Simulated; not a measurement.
Crystal: ZrNi.

```
CELL_PARAMETERS angstrom
1.63400 -4.96850 0.00000
1.63400 4.96850 0.00000
0.00000 0.00000 4.10100
ATOMIC_POSITIONS crystal
Zr 0.36090 0.63910 0.75000
Zr 0.63910 0.36090 0.25000
Ni 0.08170 0.91830 0.75000
Ni 0.91830 0.08170 0.25000
```

```yaml
Program: an electronic-structure code
Task: single point
Functional: PBEsol
Potentials_or_basis: built-in PAW
Cutoff: "420 eV (not typed: the program's choice for these potentials)"
k_mesh: 9 × 9 × 7
Occupations: fermi-dirac, width 0.05 eV
Spin: collinear spin, ferromagnetic start
Starting_moments: "[0.0, 0.0, 1.0, 1.0] μB"
```

On this cell: pressure -4.5 GPa; largest force 0.080 eV/Å; net moment 0.00 μB per cell; band gap on the k mesh none (metal or under the smearing width).

The same run follows on a disturbed copy (atoms moved at random, drawn with an rms of 0.05 Å):

```
Zr Ni
1.0
     1.63400   -4.96850    0.00000
     1.63400    4.96850    0.00000
     0.00000    0.00000    4.10100
Zr Ni
2 2
Direct
  0.36177 0.64505 0.74664
  0.66645 0.37962 0.25400
  0.08659 0.91863 0.73763
  0.91818 0.09208 0.25377
```

Q: What changes?

A: The energy (extrapolated to zero smearing) moves by +12.7 meV/atom; pressure -4.6 GPa; largest force 0.662 eV/Å; net moment 0.00 μB per cell; band gap on the k mesh none (metal or under the smearing width).

Forces on the atoms (eV/Å):
```
Zr   0.040 -0.389  0.113
Zr  -0.295  0.536 -0.253
Ni   0.187  0.167  0.346
Ni   0.068 -0.313 -0.207
```

Stress tensor (GPa, compression positive):
```
-3.86  0.35  0.17
 0.35 -4.64 -0.25
 0.17 -0.25 -5.40
```

Caveats: the PAW data sets come from PBE, with cores solved anew for the run's functional, which leaves a small shift of forces and pressure; the starting moments weren't kept.

Timing: of two timed runs behind this (PBEsol single point; inputs of 4 atoms), the shorter took 23 s of wall time and the longer 2.1 min, on 2 threads of Arm Neoverse V2. Launch command: `dft run input.yaml --threads 2 --pin off --max-ram 5632MiB --backend cpu --events-out ev --progress --plain --runs-dir out`. The hosts were shared with other jobs. The program was a development build.
